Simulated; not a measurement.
A 9-atom cell of Pb3GeO5 (Cmm2) from a materials database: a band-structure calculation (PBE). The cell was relaxed beforehand with r2SCAN+rVV10.

```yaml
crystal:
  lattice:
    - [3.7147720003, -3.7766670356, 0.0]
    - [3.7147720003, 3.7766670356, 0.0]
    - [0.0, 0.0, 5.4390517794]
  atoms:
    - { symbol: Ge, position: [0.0, 0.0, 0.4828073526] }
    - { symbol: Pb, position: [0.5, 0.5, 0.4530311273] }
    - { symbol: Pb, position: [0.5, 0.0, 0.9779494263] }
    - { symbol: Pb, position: [0.0, 0.5, 0.9779494263] }
    - { symbol: O, position: [0.8131419129, 0.1868580871, 0.2899001119] }
    - { symbol: O, position: [0.8089545152, 0.8089545152, 0.6723773217] }
    - { symbol: O, position: [0.1910454848, 0.1910454848, 0.6723773217] }
    - { symbol: O, position: [0.1868580871, 0.8131419129, 0.2899001119] }
    - { symbol: O, position: [0.5, 0.5, 0.0336268006] }
kpoints:
  mp_grid: { grid: [6, 6, 6] }
  band_path:
    path:
      - [[0.0, 0.0, 0.0], [0.5, -0.5, 0.0], [0.5081272511005, -0.4918727488995, 0.0]]
      - [[0.4918727488995, 0.4918727488995, 0.0], [0.0, 0.0, 0.0], [0.0, 0.0, -0.5], [0.4918727488995, 0.4918727488995, -0.5]]
      - [[0.5081272511005, -0.4918727488995, -0.5], [0.5, -0.5, -0.5], [0.5, -0.5, 0.0]]
      - [[0.0, 0.0, 0.0], [0.5, -2.702599303673e-17, 0.0], [0.5, -2.702599303673e-17, -0.5], [0.0, 0.0, -0.5], [0.5, -0.5, -0.5]]
    npoints: 10
hamiltonian:
  xc: pbe
scf:
  occupations: { method: fermi_dirac, width: 0.02 }
  n_extra_bands: 6
output:
  forces: true
  stress: true
  eigenvalues: true
  write_density: true
  write_potential: true
  elf: true
  volumetric_format: npy
```

In the abridged output below, numbers in square brackets stand for lines, or ends of lines, that were taken out.
```
scf.n_extra_bands = 6 over 43 filled bands (N_el = 86.0): the run solves 49 bands
Pseudopotential: Ge, paw, valence charge 14, recommended cutoff 420 eV (normal)
Pseudopotential: Pb, paw, valence charge 14, recommended cutoff 420 eV (normal)
Pseudopotential: O, paw, valence charge 6, recommended cutoff 420 eV (normal)
Functional definition: PBE
Crystal: 9 atoms, lattice volume = 152.614 Å³
Basis set: ecut = 420 eV, 2975 PW (Γ)
Symmetry: 4 space group operations
Space group: Cmm2 (ITA 35)
k-points: 52 of 216 (time reversal used)
SCF 1 converged in 10 iterations: F = -42849.967391 eV  dr2 = 3.26e-9
SCF converged after 10 iterations
Free energy (F): -42849.967391 eV
Fermi energy:    9.304144 eV
--- Per-component energies (eV) ---
  E_band       = -298.222865
  E_kinetic    = 1847.930278
  E_local      = -7542.657873
  E_nonlocal   = 1716.567062
  E_hartree    = 3051.195525
  E_xc         = -1109.588900
  E_vxc        = -935.573766
  E_paw        = -34021.963346
  E_vpaw       = -1486.892186
  E_ewald      = -6791.462533
--- Forces (eV/Å), atoms counted from 1 ---
[1]
--- Stress (GPa, compression-positive) ---
[2]
--- Band table (eV; the first three rows and the last of 52) ---
  k-point 0: bands = […, 5.6418, 6.3280, 6.4205, 6.6885, 7.0945, 7.4685, 11.1106, 11.2375, 11.4480, 14.0200, …]
  k-point 1: bands = […, 5.9352, 6.3916, 6.5518, 6.7080, 7.3507, 7.6017, 11.0949, 11.2024, 11.5528, 13.8267, …]
  k-point 2: bands = […, 6.0222, 6.5838, 6.8369, 7.0125, 7.7253, 7.9633, 10.8607, 11.4630, 11.8691, 13.2436, …]
  k-point 51: bands = […, 6.1061, 6.1538, 6.1818, 7.8719, 7.9730, 8.2618, 10.1469, 11.3716, 11.5620, 11.7496, …]
```

**Question.** What stood in the gaps? They hold the stress, the forces.

**Answer.**
```
[1]
  atom   1  Ge      0.00000      0.00000    -0.00952
  atom   2  Pb      0.00000      0.00000      0.18447
  atom   3  Pb      0.00000      0.00000    -0.00137
  atom   4  Pb      0.00000      0.00000    -0.00137
  atom   5  O       0.00000      0.33487    -0.25366
  atom   6  O     -0.38890      0.00000      0.26406
  atom   7  O       0.38890      0.00000      0.26406
  atom   8  O       0.00000    -0.33487    -0.25366
  atom   9  O       0.00000      0.00000    -0.19303
[2]
        4.902443       0.000000       0.000000
        0.000000       5.020710       0.000000
        0.000000       0.000000       5.287568
  P = ⅓ Tr σ = 5.0702 GPa (50.702 kbar)
```

The PBE gap is indirect, 1.71 eV (Y to T), below the direct gap of 1.80 eV at Y. Edges are sought over the mesh and the listed points. The mean pressure at these positions is +5.07 GPa, compression counted positive. The largest force is 0.47 eV/Å.

Run as `dft run input.yaml --threads 4 --pin off --max-ram 6451MiB --backend cpu --events-out ev --progress --plain --runs-dir out`.

**Question.** It ran on 4 threads of Intel(R) Xeon(R) Processor @ 2.50GHz (Skylake/Cascade Lake), with other jobs on the host, load about 0.9 per core. About how long did it take, and what peak of host memory did it reach?

**Answer.** About 45 s, with a peak of 0.91 GiB.

No spin polarisation and no zero-point or thermal motion.

Spin-orbit coupling is left out; in compounds of Pb, Bi, Tl or Hg it can lower a gap by up to about 1 eV, split its edges or invert the bands.
